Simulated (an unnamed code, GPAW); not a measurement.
## A script for BeI2 (GLLB-SC)

These are simulated results from GPAW 26.7.0, not measurements. The cell began as a measured structure and was relaxed with r2SCAN+rVV10 in plane waves (unnamed code). All runs are without spin polarisation.

Space group Ibam (No. 72), orthorhombic; a = 5.991 Å, b = 11.329 Å, c = 6.004 Å in the conventional setting, 33.96 Å³ an atom. Be has 4 I at 2.42 Å; I has 2 Be at 2.42 Å.

GLLB-SC is a model potential. Its fundamental gap is the Kohn-Sham gap plus a derivative discontinuity, which the script evaluates at the band edges among the listed k points. Its total energy isn't variational and serves nothing here.

run.py reads:

```python
import json
from ase import Atoms
from gpaw import GPAW, PW, FermiDirac

atoms = Atoms(['Be', 'Be', 'I', 'I', 'I', 'I'],
              cell=[[-2.99530219, 5.66461768, 3.00206143], [2.99530219, -5.66461768, 3.00206143], [2.99530219, 5.66461768, -3.00206143]],
              scaled_positions=[[0.25, 0.25, 0.0], [0.75, 0.75, 0.0], [0.118607439, 0.223937068, 0.342544507], [0.881392561, 0.776062932, 0.657455493], [0.381392561, 0.723937068, 0.105329629], [0.618607439, 0.276062932, 0.894670371]],
              pbc=True)
calc = GPAW(mode=PW(400), xc='GLLBSC', kpts={'size': (4, 4, 4), 'gamma': True},
            occupations=FermiDirac(0.02), maxiter=100, legacy_gpaw=True, txt='gpaw.txt')
atoms.calc = calc
res = {'energy': atoms.get_potential_energy(force_consistent=True)}
res['electrons'] = calc.get_number_of_electrons()
res['k'] = calc.get_ibz_k_points().tolist()
res['levels'] = [calc.get_eigenvalues(kpt=i).tolist() for i in range(len(res['k']))]
points = [[0.0, 0.0, 0.0], [0.5, -0.5, 0.5], [0.3199, -0.3199, 0.6801], [-0.3199, 0.3199, 0.3199], [0.320216, 0.320216, -0.320216], [0.679784, -0.320216, 0.320216], [0.0, 0.5, 0.0], [0.25, 0.25, 0.25], [0.5, 0.0, 0.0], [0.28125, -0.28125, -0.28125], [0.4375, 0.4375, -0.4375]]
bands = calc.fixed_density(kpts=points, symmetry='off', nbands=round(res['electrons']) // 2 + 6, convergence={'bands': -2}, txt='bands.txt')
res['points'] = [bands.get_eigenvalues(kpt=i).tolist() for i in range(len(points))]
homo, lumo = bands.get_homo_lumo()
potential = calc.hamiltonian.xc.response.calculate_discontinuity_potential(homo, lumo)
res['discontinuity'] = bands.hamiltonian.xc.response.calculate_discontinuity(potential)
json.dump(res, open('results.json', 'w'))
print('free energy (eV):', round(res['energy'], 5))
```

Command: `python run.py`.

The log gpaw.txt, trimmed of paths, versions and times, then the last line on the terminal. An iter line gives the energy in eV and the logarithms of the changes of orbitals (plane waves alone) and density (c: converged):

```
___ ___ ___ _ _ _
 |   |   |_  | | | |

 | | | | | . | | | |

 |__ |  _|___|_____|  26.7.0
 |___|_|

Input parameters:
  kpts: {gamma: True,
         size: (4, 4, 4)}
  maxiter: 100
  mode: {ecut: 400.0,
         name: pw}
  occupations: {fixmagmom: False,
                name: fermi-dirac,
                width: 0.02}
  xc: GLLBSC

System changes: positions, numbers, cell, pbc, initial_charges, initial_magmoms

Initialize ...

species:
  Be:
    name:    Beryllium
    Z:       4.0
    valence: 2
    core:    2
    charge:  0.0  # [|e|]
    compensation charges:
      type: gauss
      rc: 0.25  # [Å]
      lmax: 2
    cutoffs:
      filter: 1.42  # [Å]
      core: 1.84  # [Å]
    projectors
    | kind |    occ | energy [eV] | rcut [Å] |

    |------|--------|-------------|----------|

    |   2s |  2.000 |      -8.330 |    0.794 |

    |   2p |  0.000 |      -4.422 |    0.794 |

    |    s |        |      18.882 |    0.794 |

    Using partial waves for Be as LCAO basis

  I:
    name:    Iodine
    Z:       53.0
    valence: 7
    core:    46
    charge:  0.0  # [|e|]
    compensation charges:
      type: gauss
      rc: 0.37  # [Å]
      lmax: 2
    cutoffs:
      filter: 2.06  # [Å]
      core: 2.96  # [Å]
    projectors
    | kind |    occ | energy [eV] | rcut [Å] |

    |------|--------|-------------|----------|

    |   5s |  2.000 |     -20.049 |    1.164 |

    |   5p |  5.000 |     -10.166 |    1.164 |

    |    s |        |       7.162 |    1.164 |

    |    p |        |      17.045 |    1.164 |

    |    d |        |       0.000 |    1.164 |

    Using partial waves for I as LCAO basis

Reference energy: -774629.931787  # eV

Spin-paired calculation

Convergence criteria:
 Maximum [total energy] change in last 3 cyles: 0.0005 eV / valence electron
 Maximum integral of absolute [dens]ity change: 0.0001 electrons / valence electron
 Maximum integral of absolute [eigenst]ate change: 4e-08 eV^2 / valence electron
 Maximum number of scf [iter]ations: 100
 (Square brackets indicate name in SCF output, whereas a 'c' in
 the SCF output indicates the quantity has converged.)

Symmetries present (total): 4

  ( 1  0  0)  ( 0  1  0)  ( 0 -1  0)  (-1  0  0)
  ( 0  1  0)  ( 1  0  0)  (-1  0  0)  ( 0 -1  0)
  ( 0  0  1)  (-1 -1 -1)  ( 1  1  1)  ( 0  0 -1)

64 k-points: 4 x 4 x 4 Monkhorst-Pack grid + [1/8,1/8,1/8]
24 k-points in the irreducible part of the Brillouin zone
       k-points in crystal coordinates                weights
   0:     0.00000000    0.00000000    0.00000000          1/64
   1:     0.00000000    0.00000000    0.25000000          2/64
   2:     0.00000000    0.00000000    0.50000000          1/64
   3:     0.25000000   -0.25000000   -0.25000000          2/64
   4:     0.25000000   -0.25000000    0.00000000          2/64
   5:     0.25000000   -0.25000000    0.25000000          2/64
   6:     0.25000000   -0.25000000    0.50000000          2/64
   7:     0.25000000    0.00000000   -0.25000000          4/64
   8:     0.25000000    0.00000000    0.00000000          4/64
   9:     0.25000000    0.00000000    0.25000000          4/64
          ...
  23:     0.50000000    0.50000000    0.50000000          1/64

Wave functions: Plane wave expansion
  Cutoff energy: 400.000 eV
  Number of coefficients (min, max): 3670, 3724
  Pulay-stress correction: 0.000000 eV/Ang^3 (de/decut=0.000000)
  Using FFTW library
  ScaLapack parameters: grid=1x1, blocksize=None
  Wavefunction extrapolation:
    Improved wavefunction reuse through dual PAW basis

Occupation numbers: Fermi-Dirac:
  width: 0.0200  # eV

Eigensolver
   Davidson(niter=2)

Densities:
  Coarse grid: 35*35*35 grid
  Fine grid: 70*70*70 grid
  Total Charge: 0.000000

Density mixing:
  Method: separate
  Backend: msr1
  Linear mixing parameter: 0.05
  old densities: 10
  Width of damping distribution: 1.1
  Damping of long wavelength oscillations: 20

Hamiltonian:
  XC and Coulomb potentials evaluated on a 70*70*70 grid
  Using the GLLBSC Exchange-Correlation functional
  External potential:
    NoExternalPotential

XC parameters: GLLBSC functional being used consists of
  -----------------------------------------------------------------------
  | Weight | Module     | Description                                   |

  -----------------------------------------------------------------------
  |  1.000 | SCREENING  | GGA_X_PBE_SOL with 2 nearest neighbor stencil |

  |  1.000 | RESPONSE   | eps=0.0500 eV                                 |

  |  1.000 | XC         | GGA_C_PBE_SOL with 2 nearest neighbor stencil |

  -----------------------------------------------------------------------

Total number of cores used: 1

Number of atoms: 6
Number of atomic orbitals: 24
Number of bands in calculation: 24
Number of valence electrons: 32
Bands to converge: occupied

... initialized

Initializing position-dependent things.

Density initialized from atomic densities
Creating initial wave functions:
  24 bands from LCAO basis set
Positions:
   0 Be     0.000000    0.000000    1.501031    ( 0.0000,  0.0000,  0.0000)
   1 Be     0.000000    0.000000    4.503092    ( 0.0000,  0.0000,  0.0000)
   2 I      1.341518    1.343732    0.000000    ( 0.0000,  0.0000,  0.0000)
   3 I      1.653784    4.320886    3.002061    ( 0.0000,  0.0000,  0.0000)
   4 I      1.341518   -1.343732    3.002061    ( 0.0000,  0.0000,  0.0000)
   5 I      1.653784    7.008349   -0.000000    ( 0.0000,  0.0000,  0.0000)

Unit cell:
           periodic     x           y           z      points  spacing
  1. axis:    yes   -2.995302    5.664618    3.002061    35     0.1516
  2. axis:    yes    2.995302   -5.664618    3.002061    35     0.1212
  3. axis:    yes    2.995302    5.664618   -3.002061    35     0.1513

  Lengths:   7.076164   7.076164   7.076164
  Angles:  129.914470  73.640246 129.793623

Effective grid spacing dv^(1/3) = 0.1681

iter:   1   -16.684999
iter:   2   -18.285829   -1.10  -1.24
iter:   3   -18.346817   -1.63  -1.16
iter:   4   -19.772589   -1.70  -1.22
iter:   5   -19.312074   -2.54  -1.14
iter:   6   -19.397385   -3.47  -1.04
iter:   7   -19.023592   -2.80  -1.04
iter:   8   -18.803350   -2.81  -1.18
iter:   9   -18.660812   -2.86  -1.35
iter:  10   -18.594434   -3.04  -1.60
iter:  11   -18.576761   -3.55  -2.02
iter:  12   -18.567316   -4.14  -2.67
iter:  13   -18.567251c  -5.16  -2.83
iter:  14   -18.565632c  -5.88  -3.39
iter:  15   -18.560822c  -6.22  -3.74
iter:  16   -18.562147c  -6.82  -3.63
iter:  17   -18.561580c  -7.54c -4.21c

Converged after 17 iterations.

Energy contributions relative to reference atoms: (reference = -774629.931787)

Kinetic:       +160.555820
Potential:     -153.991677
External:        +0.000000
XC:             -27.497272
Entropy (-ST):   -0.000000
Local:           +2.371549
SIC:             +0.000000
--------------------------
Free energy:    -18.561580
Extrapolated:   -18.561580

GLLBSC response reference energy: 0.31396 eV (from HOMO)

Showing only first 2 kpts
 Kpt  Band  Eigenvalues  Occupancy
  0    14      0.29078    2.00000
  0    15      0.31413    2.00000
  0    16      4.66070    0.00000
  0    17      5.25048    0.00000

  1    14     -0.08980    2.00000
  1    15      0.24617    2.00000
  1    16      5.26780    0.00000
  1    17      5.59290    0.00000

Fermi level: 1.40823

Gap: 4.133 eV
Transition (v -> c):
  (s=0, k=0, n=15, [0.00, 0.00, 0.00]) -> (s=0, k=23, n=16, [0.50, 0.50, 0.50])
Direct/indirect transitions are different
Direct gap: 4.347 eV
Transition at: (s=0, k=0, n=15, [0.00, 0.00, 0.00])

free energy (eV): -18.56158
```

The gap in the log is over the mesh alone; results.json adds the listed points. GLLB-SC gives a gap of 6.01 eV (4.125 eV Kohn-Sham over the listed points plus 1.886 eV discontinuity). On the same cell, plane-wave PBE (unnamed code, 6×6×6 k points and the special points) gives a gap of 3.81 eV and r2SCAN a gap of 4.25 eV; on shared hosts these took about 23 and 53 core-seconds on the 6-atom cell. Spin-orbit coupling, left out in all these runs, can cut or reorder the gap by tenths of an eV, up to about 1 eV with Pb or Bi.

No spin-orbit coupling is included; it can move band edges with weight on the heavy atoms by tenths of an eV.
